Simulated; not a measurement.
# Fe (P-1): convergence with k mesh

Aim: find how far k mesh must go before the results for Fe settle, at PBE. This setting moves, with any that are tied to it; all else stays.

Program: an electronic-structure code. These are calculated values, not measurements. Logs are shortened: lines on timing, memory, paths and dates and some standing lists are left out, and cuts for length are marked.

## Step 1: The cell of the first run

The typed cell holds 1 atom: a = 2.782 Å, b = 2.496 Å, c = 2.463 Å, α = 65.81°, β = 55.56°, γ = 54.79°.

This isn't the form of Fe at room conditions, which is bcc.

The cell isn't the ideal one: cell strained at random at fixed volume.

## Step 2: With k mesh 4 × 4 × 4

input.yaml

```yaml
crystal:
  lattice:
    - [0.022659, 1.950637, 1.983711]
    - [1.540589, 0.037744, 1.963694]
    - [1.534376, 1.925584, 0.042032]
  atoms:
    - { symbol: Fe, position: [0.001463, -0.010658, 0.003231], spin: 3.0 }
hamiltonian:
  xc: pbe
  pseudopotentials: { kind: paw }
magnetization:
  spin_polarized: true
kpoints:
  mp_grid: { grid: [4, 4, 4] }
scf:
  occupations: { method: methfessel_paxton, width: 0.1 }
output:
  forces: true
  stress: true
  eigenvalues: true
```

Potentials or basis: built-in PAW.

Command:

```
dft run input.yaml --threads 2 --pin off --max-ram 5632MiB --backend cpu --events-out ev --progress --plain --runs-dir out
```

It took 1.4 s on 2 threads of Intel Xeon 6975P-C (Granite Rapids), shared host; peak memory 0.31 GiB.

Results:

| Quantity | Value |
| --- | --- |
| Free energy | -4480.4508 eV |
| Pressure | -6.4 GPa |
| Band gap on the k mesh | none (metal or under the smearing width) |
| Net moment | 1.93 μB per cell |
| Absolute moment | 1.99 μB per cell |
| Site moments | Fe +1.94 μB |

## Step 3: With k mesh 5 × 5 × 5

input.yaml: that of step 2 with these lines changed.

```diff
@@ -13,3 +13,3 @@
 kpoints:
-  mp_grid: { grid: [4, 4, 4] }
+  mp_grid: { grid: [5, 5, 5] }
 scf:
```

Potentials or basis: built-in PAW.

Command:

```
dft run input.yaml --threads 2 --pin off --max-ram 5632MiB --backend cpu --events-out ev --progress --plain --runs-dir out
```

Wall time 1.2 s (2 threads of Intel Xeon 6975P-C (Granite Rapids), shared host); peak memory 0.32 GiB.

What came out:

- Free energy: -4480.3892 eV
- Pressure: -0.8 GPa
- Band gap on the k mesh: none (metal or under the smearing width)
- Net moment: 2.13 μB per cell
- Absolute moment: 2.22 μB per cell
- Site moments: Fe +2.16 μB

## Step 4: With k mesh 6 × 6 × 6

input.yaml: that of step 3 with these lines changed.

```diff
@@ -13,3 +13,3 @@
 kpoints:
-  mp_grid: { grid: [5, 5, 5] }
+  mp_grid: { grid: [6, 6, 6] }
 scf:
```

Command:

```
dft run input.yaml --threads 2 --pin off --max-ram 5632MiB --backend cpu --events-out ev --progress --plain --runs-dir out
```

Wall time 1.5 s (2 threads of Intel Xeon 6975P-C (Granite Rapids), shared host); peak memory 0.34 GiB.

What came out:

* Free energy: -4480.4772 eV
* Pressure: 1.0 GPa
* Band gap on the k mesh: none (metal or under the smearing width)
* Net moment: 2.28 μB per cell
* Absolute moment: 2.39 μB per cell
* Site moments: Fe +2.32 μB

## Step 5: With k mesh 7 × 7 × 7

input.yaml: that of step 4 with these lines changed.

```diff
@@ -13,3 +13,3 @@
 kpoints:
-  mp_grid: { grid: [6, 6, 6] }
+  mp_grid: { grid: [7, 7, 7] }
 scf:
```

Command:

```
dft run input.yaml --threads 2 --pin off --max-ram 5632MiB --backend cpu --events-out ev --progress --plain --runs-dir out
```

It took 2.2 s on 2 threads of Intel Xeon 6975P-C (Granite Rapids), shared host; peak memory 0.36 GiB.

What came out:

| Property | Result |
| --- | --- |
| Free energy | -4480.4522 eV |
| Pressure | -0.1 GPa |
| Band gap on the k mesh | none (metal or under the smearing width) |
| Net moment | 2.20 μB per cell |
| Absolute moment | 2.31 μB per cell |
| Site moments | Fe +2.24 μB |

## Step 6: With k mesh 9 × 9 × 9

input.yaml: that of step 5 with these lines changed.

```diff
@@ -13,3 +13,3 @@
 kpoints:
-  mp_grid: { grid: [7, 7, 7] }
+  mp_grid: { grid: [9, 9, 9] }
 scf:
```

Potentials or basis: built-in PAW.

Command:

```
dft run input.yaml --threads 2 --pin off --max-ram 5632MiB --backend cpu --events-out ev --progress --plain --runs-dir out
```

It took 4.5 s on 2 threads of Intel Xeon 6975P-C (Granite Rapids), shared host; peak memory 0.42 GiB.

The run converged. Its results:

* Free energy: -4480.4540 eV
* Pressure: -0.6 GPa
* Band gap on the k mesh: none (metal or under the smearing width)
* Net moment: 2.20 μB per cell
* Absolute moment: 2.30 μB per cell
* Site moments: Fe +2.23 μB

## Step 7: With k mesh 12 × 12 × 12

input.yaml: that of step 6 with these lines changed.

```diff
@@ -13,3 +13,3 @@
 kpoints:
-  mp_grid: { grid: [9, 9, 9] }
+  mp_grid: { grid: [12, 12, 12] }
 scf:
```

Command:

```
dft run input.yaml --threads 2 --pin off --max-ram 5632MiB --backend cpu --events-out ev --progress --plain --runs-dir out
```

Wall time 9.8 s (2 threads of Intel Xeon 6975P-C (Granite Rapids), shared host); peak memory 0.58 GiB.

The run converged. Its results:

| Property | Result |
| --- | --- |
| Free energy | -4480.4526 eV |
| Pressure | 0.3 GPa |
| Band gap on the k mesh | none (metal or under the smearing width) |
| Net moment | 2.22 μB per cell |
| Absolute moment | 2.34 μB per cell |
| Site moments | Fe +2.27 μB |

## Step 8: With k mesh 15 × 15 × 15

input.yaml: that of step 7 with these lines changed.

```diff
@@ -13,3 +13,3 @@
 kpoints:
-  mp_grid: { grid: [12, 12, 12] }
+  mp_grid: { grid: [15, 15, 15] }
 scf:
```

Command:

```
dft run input.yaml --threads 2 --pin off --max-ram 5632MiB --backend cpu --events-out ev --progress --plain --runs-dir out
```

Run time: 18 s. Hardware: 2 threads of Intel Xeon 6975P-C (Granite Rapids), shared host; peak memory 0.81 GiB.

The run converged. Its results:

```
Free energy            : -4480.4518 eV
Pressure               : 0.0 GPa
Band gap on the k mesh : none (metal or under the smearing width)
Net moment             : 2.21 μB per cell
Absolute moment        : 2.32 μB per cell
Site moments           : Fe +2.25 μB
```

## Step 9: With k mesh 18 × 18 × 18

input.yaml: that of step 8 with these lines changed.

```diff
@@ -13,3 +13,3 @@
 kpoints:
-  mp_grid: { grid: [15, 15, 15] }
+  mp_grid: { grid: [18, 18, 18] }
 scf:
```

Potentials or basis: built-in PAW.

Command:

```
dft run input.yaml --threads 2 --pin off --max-ram 5632MiB --backend cpu --events-out ev --progress --plain --runs-dir out
```

Run time: 33 s. Hardware: 2 threads of Intel Xeon 6975P-C (Granite Rapids), shared host; peak memory 1.2 GiB.

It converged, with:

| Item | Value |
| --- | --- |
| Free energy | -4480.4503 eV |
| Pressure | 0.1 GPa |
| Band gap on the k mesh | none (metal or under the smearing width) |
| Net moment | 2.21 μB per cell |
| Absolute moment | 2.33 μB per cell |
| Site moments | Fe +2.26 μB |

## Step 10: With k mesh 21 × 21 × 21

input.yaml: that of step 9 with these lines changed.

```diff
@@ -13,3 +13,3 @@
 kpoints:
-  mp_grid: { grid: [18, 18, 18] }
+  mp_grid: { grid: [21, 21, 21] }
 scf:
```

Potentials or basis: built-in PAW.

Command:

```
dft run input.yaml --threads 2 --pin off --max-ram 5632MiB --backend cpu --events-out ev --progress --plain --runs-dir out
```

The program printed:

```text
Warning: RAYON_NUM_THREADS=2 ignored (pool sized by the plan → 2); use --threads N
Engine: dft, x86_64-unknown-linux-gnu
Pseudopotentials: kind: paw
Pseudopotential: Fe, paw, valence charge 16, recommended cutoff 420 eV (normal), Fe.paw
Functional definition: PBE
  parameter kappa = 0.804
  parameter beta = 0.06672455060314922
  exchange = pbe_x(kappa = kappa, mu = beta*pi^2/3)
  correlation = pbe_c(beta = beta)
Crystal: 1 atoms, lattice volume = 11.435 Å³
Basis set: ecut = 420 eV, 223 PW (Γ), exchange–correlation on 40×36×36 points (8 copies of the dense FFT grid, shifted against one another)
Bands: 14, of which v1, the nominal top of the filled ones, is band 8 counted from 1 (7 counted from 0)
Symmetry: 2 space group operations
Space group: P-1 (ITA 2), of the structure as read, at distance tolerance 2.3e-5 Å
Magnetic group: BNS 2.4 (UNI 4), of the structure as read, at distance tolerance 2.3e-5 Å
k-points: 4631 of 9261
Non-local potential: Fe, projectors of the file, l = 0: 3, l = 1: 2, l = 2: 3, l = 3: 1
PAW form: soft (Blöchl's): semilocal exchange-correlation on the pseudo side does not see the compensation charge
PAW one-centre angular grid: Fe, 590 points (default); XC on 64 Gauss nodes
Initial density: superposition of atomic densities (chi_scale 0.1, normalization cell)
Starting moments: Σ|m| = 3 μB on 1 of 1 site
Initial wavefunctions: pseudopotential atomic-orbital guess
Functional: x = pbe(κ = 0.804, μ = 0.2195149727645171), c = pbe(β = 0.06672455060314922)
SCF iter   1: F=—  HF=-4480.597391 eV  |F-HF|=—  |Δ(HF+E_count)|=         —  Δρ=1.36e-1 (↑1.36e-1 ↓4.85e-2)  dr2=1.62e0  dr2_m=5.40e-1  M=2.123 μB ∫|m|=2.154 μB  β_m=0.30  ethr=3.10e-3  ⟨swp⟩=4.7  Hψ=618071  notcnv=0
Mixer restart at iter 1: flushing history
[... 12 lines left out ...]
SCF iter  11: F=—  HF=-4480.449625 eV  |F-HF|=—  |Δ(HF+E_count)|=   6.58e-7  S|Δr|=    0.00e0  Δρ=8.32e-5 (↑8.32e-5 ↓2.74e-5)  dr2=7.44e-7  dr2_m=1.22e-7  M=2.211 μB ∫|m|=2.323 μB  β_m=0.69  ethr=2.14e-9  ⟨swp⟩=2.4  Hψ=182082  notcnv=0  defer=11510
SCF iter  12: F=-4480.449625 eV  HF=-4480.449625 eV  |F-HF|=3.31e-8  |Δ(HF+E_count)|=   1.34e-7  S|Δr|=    0.00e0  Δρ=1.94e-5 (↑1.94e-5 ↓5.62e-6)  dr2=3.62e-8  dr2_m=8.18e-9  M=2.211 μB ∫|m|=2.323 μB  ethr=6.25e-10  ⟨swp⟩=5.9  Hψ=547875  notcnv=0
SCF 1 converged in 12 iterations: F = -4480.449625 eV  dr2 = 3.62e-8
this state was not tested for a lower state beside it, because cold or Methfessel-Paxton smearing, or corrected tetrahedra, fill the levels in a way that the test cannot read (fill_not_monotonic; see scf.lower_state_search)
SCF converged after 12 iterations
Magnetization: 2.2108 μB (9.1054 up, 6.8946 down)
Absolute magnetization: 2.3235 μB (∫|ρ↑−ρ↓|, with the PAW one-centre terms)
Spin contamination: 0.0369 ħ² per cell (⟨S²⟩ above its minimum at these occupations)
Per-site moments (μB) at R_I (Å): [(2.2533694754350178, 1.0073509958333156)]
Free energy (F): -4480.449625 eV
Harris-Foulkes:  -4480.449625 eV  (|F-HF|=3.31e-8)
Internal energy: -4480.449610 eV  (E = F + TS)
E sigma→0 (E₀):  -4480.449621 eV
Entropy (-TS):   -0.000015 eV (-0.015 meV/atom)
Fermi energy:    18.426456 eV
--- Per-component energies (eV) ---
  E_band       = -213.630588
  E_kinetic    = 350.367220
  E_local      = -2073.280074  (includes V_loc(G=0)·N_el)
  E_nonlocal   = 218.603909
  E_hartree    = 870.683283
  E_xc         = -117.861167
  E_vxc        = -151.767247  (∫ρ·V_xc dr)
  E_paw        = -1366.358451  (= ΣΔE_a)
  E_vpaw       = -298.933223  (= ΣTr[D̂ρ^β])
  E_aug_tail   = 0.000885  (compensation charges beyond the density's cutoff)
  E_ewald      = -2362.605215
  E_smearing   = -0.000015  (= −TS)
  E_closure    = -0.000000  (closes the sum)
  Σ components = -4480.449625   (vs F -4480.449625, Δ=0.00e0)
--- Forces (eV/Å), atoms counted from 1 ---
  atom   1  Fe     0.00000000     0.00000000     0.00000000
  max |Σ_I F_I| component: 0.00e0 eV/Å
--- Stress (GPa, compression-positive) ---
       -6.784237      -0.945129      -1.110961
       -0.945120       4.587125      -2.899611
       -1.110927      -2.899602       2.279968
  P = ⅓ Tr σ = 0.0276 GPa (0.276 kbar)
--- Band table (eV; the first three rows and the last of 9262) ---
  k-point 0 ↑: bands = ["-69.6821", "-35.5045", "-35.4722", "-35.4682", "9.8892", "15.8655", "16.1013", "16.4742", "16.9686", "17.4996", "41.2567", "42.9090", "43.9239", "47.4068"]
  k-point 1 ↑: bands = ["-69.6804", "-35.5068", "-35.4807", "-35.4698", "9.9827", "15.8835", "16.1032", "16.4762", "16.9620", "17.4819", "41.0750", "42.8520", "43.3759", "47.0842"]
  k-point 2 ↑: bands = ["-69.6753", "-35.5149", "-35.5062", "-35.4718", "10.2592", "15.9107", "16.0981", "16.5111", "16.9500", "17.4369", "40.3069", "42.2618", "42.6981", "46.2676"]
  k-point 4630 ↓: bands = ["-66.9341", "-33.3349", "-32.9870", "-32.8598", "14.7841", "17.3658", "18.3547", "19.3139", "20.5830", "20.9702", "26.8109", "37.3659", "39.9306", "43.9764"]
```

Run time: 49 s. Hardware: 2 threads of Intel Xeon 6975P-C (Granite Rapids), shared host; peak memory 1.6 GiB.

Results:

- Free energy: -4480.4496 eV
- Pressure: 0.0 GPa
- Band gap on the k mesh: none (metal or under the smearing width)
- Net moment: 2.21 μB per cell
- Absolute moment: 2.32 μB per cell
- Site moments: Fe +2.25 μB

## Step 11: Summary

```tsv
k mesh	energy less the tightest run, at zero smearing (meV/atom)	pressure (GPa)	absolute moment (μB)	SCF cycles	CPU time (s)	peak memory (GiB)
4 × 4 × 4	-1.30	-6.37	1.99	22	2.3	0.31
5 × 5 × 5	60.48	-0.75	2.22	14	2.1	0.32
6 × 6 × 6	-27.59	1.03	2.39	11	2.6	0.34
7 × 7 × 7	-2.31	-0.10	2.31	12	4	0.36
9 × 9 × 9	-4.41	-0.56	2.30	13	8.2	0.42
12 × 12 × 12	-2.96	0.32	2.34	12	18	0.58
15 × 15 × 15	-2.13	-0.01	2.32	11	34	0.81
18 × 18 × 18	-0.74	0.08	2.33	12	62	1.2
21 × 21 × 21	0.00	0.03	2.32	12	91	1.6
```

Against the tightest run, the energy stays within 1 meV/atom from 18 × 18 × 18 on; the pressure stays within 0.1 GPa from 15 × 15 × 15 on; the absolute moment stays within 0.02 μB from 12 × 12 × 12 on. Meshes of other sizes hit other points, so gaps and Fermi surfaces needn't settle smoothly. The tightest run that finished is the yardstick and may itself not be fully converged.
